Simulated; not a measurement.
# Calculated Al-27 NMR of the central transition for MgAl₂S₄

Cell: a Materials Project structure (computed, not necessarily an observed phase), atoms as given.

Space group Pnma (No. 62); a = 12.5484, b = 7.2318, c = 5.9173 Å.

```csv
site,Wyckoff,site symmetry,x,y,z
Mg,4c,.m.,0.7354,0.7500,0.0020
Al5,4c,.m.,0.9151,0.7500,0.5906
Al9,4a,-1,0.0000,0.0000,0.0000
S13,4c,.m.,0.9161,0.7500,0.2140
S17,4c,.m.,0.5739,0.7500,0.7286
S21,8d,1,0.8422,0.9952,0.7606
```

One atom of each set is listed.

Level of theory: DFT, r2SCAN, plane waves and PAW, scalar-relativistic, 500 eV cutoff, Γ-centred 3×4×5 k-points, Fermi–Dirac smearing 0.02 eV.

Al-27 has I = 5/2 and Q = 146.6 mb (Pyykkö 2018); at 35.2 T its Larmor frequency is ν₀ = 390.8 MHz. Only the quadrupole interaction is simulated: positions count from each site's isotropic chemical shift, and J coupling is left out, as are shift anisotropy and dipolar coupling, which fast spinning averages.

Task: Give C_Q, η, the quadrupolar product P_Q = |C_Q|(1 + η²/3)^½, the second-order isotropic shift and the breadth of the pattern (fast magic-angle spinning) for each Al site.

Result: 

```
site         first shell  C_Q (MHz)     η  P_Q (MHz)  δ_QIS (ppm)  breadth (kHz)
 Al5  4 S at 2.23–2.26 Å       3.30  0.39       3.39       -0.451          0.408
 Al9  6 S at 2.44–2.45 Å      -1.93  0.98       2.22       -0.193          0.166
```

δ_QIS = −(ν_Q²/30ν₀²)[I(I+1) − 3/4](1 + η²/3) × 10⁶ ppm with ν_Q = 3|C_Q|/[2I(2I−1)]; it falls as 1/B₀² in ppm, and the breadth as 1/B₀ in kHz.

With these PAW files V_zz is typically within 2 to 3 % of all-electron values, but misses above 10 % occur on Al.

Time and hardware: the run behind this (28 atoms in its input) needed 2.1 min of wall time on one thread of Intel Xeon Platinum 8488C (Sapphire Rapids). Launch command: `dft run input.yaml --threads 1 --pin off --max-ram 2560MiB --backend cpu --events-out ev --progress --plain --runs-dir out`. The host was shared, so the time is rough. The program was a development build.
